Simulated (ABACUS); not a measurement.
# Cu (Fm-3m) in ABACUS: further runs, part 2 of 2

ABACUS 3.10.1.

## 3. Relaxation of cell and atoms, SCAN

File run_abacus.py:

```python
"""Relaxation by an ASE optimiser with ABACUS as a small file-based calculator."""
import re
import subprocess
import numpy as np
from ase.calculators.calculator import Calculator, all_changes
from ase.filters import FrechetCellFilter
from ase.io import read
from ase.optimize import LBFGS
from ase.stress import full_3x3_to_voigt_6_stress
from ase.units import Bohr, GPa

atoms = read("POSCAR")
atoms = atoms[(-atoms.numbers).argsort(kind="stable")]  # ABACUS lists atoms element by element
pseudo = {'Cu': 'Cu_ONCV_PBE-1.2.upf'}
orbital = {}
magmoms = None
kmesh = [8, 8, 8]
params = {
    'suffix': 'Cu',
    'calculation': 'scf',
    'basis_type': 'pw',
    'pseudo_dir': './',
    'symmetry': 1,
    'dft_functional': 'scan',
    'ecutwfc': 106,
    'pseudo_rcut': 10,
    'nspin': 1,
    'nbands': 14,
    'ks_solver': 'dav',
    'smearing_method': 'fd',
    'smearing_sigma': 0.00367493,
    'scf_thr': 1e-08,
    'scf_nmax': 100,
    'mixing_type': 'broyden',
    'mixing_beta': 0.7,
    'cal_force': 1,
    'cal_stress': 1,
    'mixing_tau': 1,
    'kpar': 4,
}

def write_input(atoms):
    symbols = atoms.get_chemical_symbols()
    elements = list(dict.fromkeys(symbols))
    lines = ["ATOMIC_SPECIES"] + [f"{e} {atoms.get_masses()[symbols.index(e)]:.4f} {pseudo[e]}" for e in elements]
    if orbital:
        lines += ["", "NUMERICAL_ORBITAL"] + [orbital[e] for e in elements]
    lines += ["", "LATTICE_CONSTANT", f"{1 / Bohr:.10f}", "", "LATTICE_VECTORS"]
    lines += [" ".join(f"{x:.10f}" for x in v) for v in atoms.cell]
    lines += ["", "ATOMIC_POSITIONS", "Direct"]
    for e in elements:
        lines += ["", e, "0.0", str(symbols.count(e))]
        for i, p in enumerate(atoms.get_scaled_positions(wrap=False)):
            if symbols[i] == e:
                mag = "" if magmoms is None else " mag " + " ".join(str(x) for x in (magmoms[i] if isinstance(magmoms[i], list) else [magmoms[i]]))
                lines.append(" ".join(f"{x:.10f}" for x in p) + " 1 1 1" + mag)
    open("STRU", "w").write("\n".join(lines) + "\n")
    open("KPT", "w").write("K_POINTS\n0\nGamma\n%d %d %d 0 0 0\n" % tuple(kmesh))
    open("INPUT", "w").write("INPUT_PARAMETERS\n" + "".join(f"{k:<20s}{v}\n" for k, v in params.items()))

class Abacus(Calculator):
    implemented_properties = ["energy", "free_energy", "forces", "stress"]

    def calculate(self, atoms=None, properties=("energy",), system_changes=all_changes):
        super().calculate(atoms, properties, system_changes)
        write_input(self.atoms)
        subprocess.run(['mpirun', '-np', '4', 'abacus'], check=True)
        log = open("OUT.Cu/running_scf.log").read()
        if "charge density convergence is achieved" not in log:
            raise RuntimeError("SCF not converged")
        rows = lambda title, n: np.array([l.split()[-3:] for l in log.split(title)[-1].split("\n")[2:2 + n]], float)
        energy = float(re.findall(r"FINAL_ETOT_IS (\S+)", log)[-1])
        stress = -rows("TOTAL-STRESS", 3) / 10 * GPa  # ABACUS prints kbar, compression positive
        self.results = dict(energy=energy, free_energy=energy, forces=rows("TOTAL-FORCE", len(self.atoms)), stress=full_3x3_to_voigt_6_stress(stress))

atoms.calc = Abacus()
opt = LBFGS(FrechetCellFilter(atoms), logfile="opt.log", trajectory="relax.traj")
print("optimiser converged:", opt.run(fmax=0.01, steps=60))
```

File POSCAR:

```
Cu
1.0
    0.0000000000      1.8075000000      1.8075000000
    1.8075000000      0.0000000000      1.8075000000
    1.8075000000      1.8075000000      0.0000000000
Cu
1
Direct
    0.0000000000      0.0000000000      0.0000000000
```

Potentials or basis: SG15 ONCV 1.2 PBE, plane waves.

On the command line:

```
$ OMP_NUM_THREADS=1 python run_abacus.py > log
```

running log:

```text
ABACUS v3.10.1

               Atomic-orbital Based Ab-initio Computation at UStc

 ------------------------------------------------------------------------------------

 READING GENERAL INFORMATION
                           global_out_dir = OUT.Cu/
                           global_in_card = INPUT
                               pseudo_dir = ./
                              orbital_dir =
                                    DSIZE = 4
                                    GSIZE = 1

 READING UNITCELL INFORMATION
                                    ntype = 1
                  lattice constant (Bohr) = 1.88973
              lattice constant (Angstrom) = 1

 READING ATOM TYPE 1
                               atom label = Cu
                      L=0, number of zeta = 1
                      L=1, number of zeta = 1
                      L=2, number of zeta = 1
             number of atom for this type = 1

                        TOTAL ATOM NUMBER = 1
DIRECT COORDINATES
    atom                   x                   y                   z     mag                  vx                  vy                  vz
taud_Cu1            0.0000000000        0.0000000000        0.0000000000  0.0000        0.0000000000        0.0000000000        0.0000000000

                          Volume (Bohr^3) = 77.5275
                             Volume (A^3) = 11.4884

 Lattice vectors: (Cartesian coordinate: in unit of a_0)
                   +0            +1.79092            +1.79092
             +1.79092                  +0            +1.79092
[... 298 lines left out ...]

 charge density convergence is achieved
 final etot is -4968.0739651 eV
 EFERMI = 17.860274948 eV

 STATE ENERGY(eV) AND OCCUPATIONS    NSPIN == 1
 1/8 kpoint (Cartesian) = 0.0000 0.0000 0.0000 (1459 pws)
       1       -98.4324     0.00390625
       2       -54.7857     0.00390625
       3       -54.7857     0.00390625
       4       -54.7857     0.00390625
       5        8.05611     0.00390625
       6        14.6654     0.00390625
       7        14.6654     0.00390625
       8        14.6654     0.00390625
       9        15.5373     0.00390625
      10        15.5373     0.00390625
      11        41.7253        0.00000
      12        44.9705        0.00000
      13        44.9705        0.00000
      14        44.9705        0.00000
[... 66 lines left out ...]
       1       -98.4293      0.0234375
       2       -54.8027      0.0234375
       3       -54.7923      0.0234375
       4       -54.7923      0.0234375
       5        8.84924      0.0234375
       6        14.4313      0.0234375
       7        14.8545      0.0234375
       8        14.8545      0.0234375
       9        15.3361      0.0234375
      10        15.6211      0.0234375
      11        39.8790        0.00000
      12        40.6691        0.00000
      13        40.6691        0.00000
      14        42.3935        0.00000

[... levels at 2 further k points ...]

------------------------------------------------------------------------------------------
 TOTAL-FORCE (eV/Angstrom)
------------------------------------------------------------------------------------------
                       Cu1         0.0000000000         0.0000000000         0.0000000000
------------------------------------------------------------------------------------------

----------------------------------------------------------------
 TOTAL-STRESS (KBAR)
----------------------------------------------------------------
         0.4730525958        -0.0000000000         0.0000000000
        -0.0000000000         0.4730525958         0.0000000000
        -0.0000000000        -0.0000000000         0.4730525958
----------------------------------------------------------------
 TOTAL-PRESSURE: 0.473053 KBAR

 --------------------------------------------
 !FINAL_ETOT_IS -4968.0739651452340695 eV
 --------------------------------------------
```

INPUT:

```text
INPUT_PARAMETERS
suffix              Cu
calculation         scf
basis_type          pw
pseudo_dir          ./
symmetry            1
dft_functional      scan
ecutwfc             106
pseudo_rcut         10
nspin               1
nbands              14
ks_solver           dav
smearing_method     fd
smearing_sigma      0.00367493
scf_thr             1e-08
scf_nmax            100
mixing_type         broyden
mixing_beta         0.7
cal_force           1
cal_stress          1
mixing_tau          1
kpar                4
```

STRU:

```text
ATOMIC_SPECIES
Cu 63.5460 Cu_ONCV_PBE-1.2.upf

LATTICE_CONSTANT
1.8897261258

LATTICE_VECTORS
0.0000000000 1.7909205184 1.7909205184
1.7909205184 0.0000000000 1.7909205184
1.7909205184 1.7909205184 -0.0000000000

ATOMIC_POSITIONS
Direct

Cu
0.0
1
0.0000000000 0.0000000000 -0.0000000000 1 1 1
```

Results:

```yaml
Free_energy: -4968.0740 eV
Relaxed_volume: 11.49 Å³/atom
Relaxed_cell: a = 2.533 Å, b = 2.533 Å, c = 2.533 Å, α = 60.00°, β = 60.00°, γ = 60.00°
Space_group_after_relaxing_to_0.05_Å: Fm-3m (No. 225)
Energy_gained_by_relaxing: 3.6 meV/atom
Ionic_steps: 3
Pressure_after_relaxing: 0.0 GPa
Band_gap_on_the_k_mesh: none (metal or under the smearing width)
```

Step by step:
| step | energy change (eV) | largest force (eV/Å) | pressure (GPa) | volume (Å³) |
| --- | --- | --- | --- | --- |
| 1 | 0.0000 | 0.0000 | -3.90 | 11.81 |
| 2 | -0.0026 | 0.0000 | -2.19 | 11.67 |
| 3 | -0.0036 | 0.0000 | 0.05 | 11.49 |

Final structure:
```yaml
crystal:
  lattice:
    - [0.00000, 1.79092, 1.79092]
    - [1.79092, 0.00000, 1.79092]
    - [1.79092, 1.79092, 0.00000]
  atoms:
    - { symbol: Cu, position: [0.00000, 0.00000, 0.00000] }
```

Levels at points of the mesh, in eV from the Fermi level:
| k point | band 6 | band 7 | band 8 | band 9 | band 10 | band 11 | band 12 | band 13 | band 14 |
| --- | --- | --- | --- | --- | --- | --- | --- | --- | --- |
| (0.00, 0.00, 0.00) | -3.19 | -3.19 | -3.19 | -2.32 | -2.32 | 23.87 | 27.11 | 27.11 | 27.11 |
| (0.50, 0.50, 0.50) | -3.24 | -3.24 | -1.72 | -1.72 | -1.04 | 4.21 | 22.35 | 23.82 | 23.82 |
| (0.50, 0.50, 0.00) | -4.72 | -1.74 | -1.56 | -1.56 | 1.64 | 7.76 | 14.15 | 14.15 | 18.51 |

Caveat: the k mesh is coarse (spacing up to 0.38 Å⁻¹), so the values aren't converged; the potentials were made for another functional, which shifts forces and pressure.
